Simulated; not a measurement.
# SnS2 (Berndtite-2T) (P-3m1): single point with r2SCAN

Aim: the single point of SnS2 (Berndtite-2T) with r2SCAN.

All numbers are computed with an electronic-structure code; they aren't measurements. Logs are shortened: lines on timing, memory, paths and dates and some standing lists are left out, and cuts for length are marked.

### Step 1. The crystal as given

It takes space group P-3m1 (No. 164, trigonal). The conventional cell has a = 3.639 Å, b = 3.639 Å, c = 5.868 Å, α = 90.00°, β = 90.00°, γ = 120.00°. Sn (site symmetry -3m) has 6 S at 2.56 Å as nearest neighbours. Around S (site symmetry 3m) lie 3 Sn at 2.56 Å.

### Step 2. Single point, r2SCAN, non-collinear spin, ferromagnetic start

File run.py:

```python
import json

import ase.io
import numpy as np

import dft as az

atoms = ase.io.read("SnS2.cif")
atoms.info.pop("occupancy", None)
atoms.set_initial_magnetic_moments([[0.5, 0.0, 0.0], [0.0, 0.0, 0.0], [0.0, 0.0, 0.0]])

calculation = (
    az.Crystal.from_ase(atoms)
    .calculation()
    .kpoints(8, 8, 5)
    .functional("r2scan")
    .pseudopotentials(kind="paw", level="accurate")
    .spin("noncollinear", soc=False)
    .occupations(method="methfessel_paxton", width=0.01)
    .forces()
    .stress()
    .band_table(publish=True)
)
outcome = calculation.run(threads=2, events_out="events.jsonl")

report = outcome.report
for line in open("events.jsonl"):
    event = json.loads(line)
    if event["event"] == "scf_iter":
        d = event["data"]
        print(f"SCF {d['iter']:3d}  HF = {d['harris_foulkes_ev']:.6f} eV  dr2 = {d['dr2_ev']:.2e} eV")
    elif event["event"] in ("relax_step", "md_step"):
        d = event["data"]
        print(f"{event['event']} {d['step']:3d}  E = {d['lagrangian_ev']:.6f} eV")
np.set_printoptions(precision=5, suppress=True, linewidth=110)
print("converged:", report["converged"], "after", report["n_iterations"], "iterations")
print(f"free energy {report['free_energy_ev']:.6f} eV, Fermi level {report['fermi_energy_ev']:.4f} eV")
for key in ("band_edges_ev", "magnetization_mub", "site_moments_mub", "site_moments_nc_mub", "forces_ev_ang",
                "stress_gpa"):
    if report.get(key) is not None:
        print(key, np.array(report[key]), sep="\n")
```

File SnS2.cif:

```cif
data_SnS2
_cell_length_a 3.63900000
_cell_length_b 3.63900000
_cell_length_c 5.86800000
_cell_angle_alpha 90.00000000
_cell_angle_beta 90.00000000
_cell_angle_gamma 120.00000000
_space_group_name_H-M_alt 'P-3m1'
_space_group_name_Hall '-P 3 2"'
_space_group_IT_number 164
loop_
_space_group_symop_operation_xyz
'x,y,z'
'-x,-y,-z'
'-y,x-y,z'
'y,-x+y,-z'
'-x+y,-x,z'
'x-y,x,-z'
'y,x,-z'
'-y,-x,z'
'x-y,-y,-z'
'-x+y,y,z'
'-x,-x+y,-z'
'x,x-y,z'
loop_
_atom_site_label
_atom_site_type_symbol
_atom_site_symmetry_multiplicity
_atom_site_Wyckoff_symbol
_atom_site_fract_x
_atom_site_fract_y
_atom_site_fract_z
_atom_site_occupancy
Sn1 Sn 1 a 0.0000000000 0.0000000000 0.0000000000 1
S1 S 2 d 0.6666666667 0.3333333333 0.7500000000 1
```

Potentials or basis: built-in PAW accurate.

Command:

```
$ python run.py
```

The program printed:

```text
DeckWarning: basis.ecutwfc = 770 eV, auto-derived from the records' recommended cutoffs: set by Sn (high level, which level: accurate takes where it reads no accurate dataset)
DeckWarning: S: the run uses an accurate dataset of the element's file, not its first; total energies, energy levels and electrostatic potentials count from another zero than in a run on the first, so that none of them can be subtracted between the two: in runs that are compared use one dataset of each element (`hamiltonian.pseudopotentials.level`, or `#standard`, `#accurate` or another label behind a path under `hamiltonian.pseu [...]
PlacementWarning: RAYON_NUM_THREADS=2 ignored (pool sized by the plan → 2); use plan(threads=…)
RunWarning: the starting moments were not kept: the SCF closed with an absolute magnetisation of 2.5e-6 μB, where they sum to 0.5 μB in size (1 site). That is at most 0.1 of that sum. Measured as dr2_m measures the in/out step, that magnetisation stands 6.2e-13 eV from none, at or under the dr2_threshold of 1.0e-7 eV: it is no larger than a step whose dr2_m would equal this threshold. The system may hold no moment; this SCF show [...]
SCF   1  HF = -11552.542484 eV  dr2 = 9.36e-01 eV
SCF   2  HF = -11552.542831 eV  dr2 = 4.32e-01 eV
SCF   3  HF = -11552.542728 eV  dr2 = 2.97e-02 eV
SCF   4  HF = -11552.560187 eV  dr2 = 4.71e-03 eV
SCF   5  HF = -11552.563959 eV  dr2 = 1.02e-03 eV
SCF   6  HF = -11552.566086 eV  dr2 = 3.60e-05 eV
SCF   7  HF = -11552.567039 eV  dr2 = 1.10e-05 eV
SCF   8  HF = -11552.567519 eV  dr2 = 5.89e-06 eV
SCF   9  HF = -11552.568026 eV  dr2 = 3.70e-07 eV
SCF  10  HF = -11552.568031 eV  dr2 = 5.11e-08 eV
SCF  11  HF = -11552.568032 eV  dr2 = 2.84e-08 eV
SCF  12  HF = -11552.568032 eV  dr2 = 1.37e-09 eV
SCF  13  HF = -11552.568033 eV  dr2 = 2.92e-10 eV
SCF  14  HF = -11552.568033 eV  dr2 = 1.01e-10 eV
SCF  15  HF = -11552.568033 eV  dr2 = 1.91e-12 eV
SCF   1  HF = -11552.568023 eV  dr2 = 5.51e-07 eV
SCF   2  HF = -11552.568033 eV  dr2 = 9.75e-08 eV
SCF   3  HF = -11552.568033 eV  dr2 = 5.39e-08 eV
converged: True after 3 iterations
free energy -11552.568032 eV, Fermi level 8.1716 eV
band_edges_ev
[7.28009 9.0632 ]
magnetization_mub
2.1568632394289086e-14
site_moments_nc_mub
[[ 0.  0.  0.]
 [ 0.  0. -0.]
 [ 0.  0. -0.]]
forces_ev_ang
[[ 0.       0.       0.     ]
 [-0.       0.       0.01654]
 [ 0.      -0.      -0.01654]]
stress_gpa
[[ 2.29823 -0.       0.     ]
 [-0.       2.29823 -0.     ]
 [ 0.      -0.       1.7276 ]]
```

Run time: 79 s. Hardware: 2 threads of Arm Neoverse V2, shared host; peak memory 1.1 GiB.

Results:

```yaml
Free_energy: -11552.5680 eV
Pressure: 2.1 GPa
Largest_force: 0.017 eV/Å
Band_gap_on_the_k_mesh: 1.78 eV, indirect (least direct gap 2.28 eV)
Net_moment: 0.00 μB per cell
Absolute_moment: 0.00 μB per cell
```

Forces in eV/Å, atoms in the order of the input:
```
Sn   0.000  0.000  0.000
S    0.000  0.000  0.017
S    0.000  0.000 -0.017
```

Stress tensor (GPa, compression positive):
```
2.30 0.00 0.00
0.00 2.30 0.00
0.00 0.00 1.73
```

Moments on the atoms (μB; x, y, z):
```
Sn  0.00 0.00 0.00
S   0.00 0.00 0.00
S   0.00 0.00 0.00
```

Caveat: odd divisions of the mesh miss points on the zone boundary, where band edges often lie, so the gap on the mesh can be too wide; the PAW data sets were made with another functional, which shifts forces and pressure a little; spin-orbit coupling is left out, which moves the levels of the heavy elements; the starting moments weren't kept. A k mesh can miss the band edges.
